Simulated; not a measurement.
## InPt3: what symmetry allows forces and stress to be

```xyz
4
Lattice="4.2132 0.0000 0.1595 0.0000 4.0440 0.0000 0.1595 0.0000 4.1386" Properties=species:S:1:pos:R:3 pbc="T T T"
In    0.1168    0.0000   -0.0430
Pt    2.0111    2.0220    0.1910
Pt    0.0634    2.0220    2.0653
Pt    2.1814    0.0000    2.0848
```

Method: DFT PBE, scalar-relativistic, plane waves, PAW.

Plane waves to 420 eV, a k mesh through Γ of 10×10×10 on the computed 4-atom cell and Gaussian smearing (0.10 eV); no spin polarisation.

This distorted cell has space group Pm, with 2 operations.

Question: Without a calculation: in which directions can each atom feel a force?

Answer: A force must be left unchanged by every operation that keeps its atom in place, so it lies in the space that those operations leave fixed. Atoms that the group maps onto each other feel forces of one size.
```json
{"atom": "In1", "site symmetry": "m", "operations at the site": "2", "equivalent to atom": "1", "allowed force (Cartesian)": "in the plane normal to (0.00, 1.00, 0.00)"}
{"atom": "Pt2", "site symmetry": "m", "operations at the site": "2", "equivalent to atom": "2", "allowed force (Cartesian)": "in the plane normal to (0.00, 1.00, 0.00)"}
{"atom": "Pt3", "site symmetry": "m", "operations at the site": "2", "equivalent to atom": "3", "allowed force (Cartesian)": "in the plane normal to (0.00, 1.00, 0.00)"}
{"atom": "Pt4", "site symmetry": "m", "operations at the site": "2", "equivalent to atom": "4", "allowed force (Cartesian)": "in the plane normal to (0.00, 1.00, 0.00)"}
```

That leaves 8 independent force components of 12, tied by 2 conditions that the forces sum to zero, so 6 remain. A relaxation in this cell that keeps the symmetry moves the atoms in these directions alone.

Question: And the stress tensor?

Answer: It must be invariant under the point group, which leaves 4 independent components: yz, xy vanish.

Question: Do the computed values obey this?

Answer: Yes. Forces (eV/Å):
```
In1 -0.864  0.000  0.058
Pt2  1.073  0.000 -1.122
Pt3 -0.635  0.000  0.566
Pt4  0.426  0.000  0.499
```

Stress (GPa, compression positive, xx yy zz yz xz xy): -7.77 -6.23 -6.11 0.00 -3.73 0.00. The program imposes the same operations on density, forces and stress, so this confirms the analysis and is no independent test of the calculation.

Spin–orbit coupling is left out, which can shift energies with elements as heavy as these.

The PBE single point behind this (4 atoms in its input) took 35 s on one thread (processor not recorded). The program was a development build.
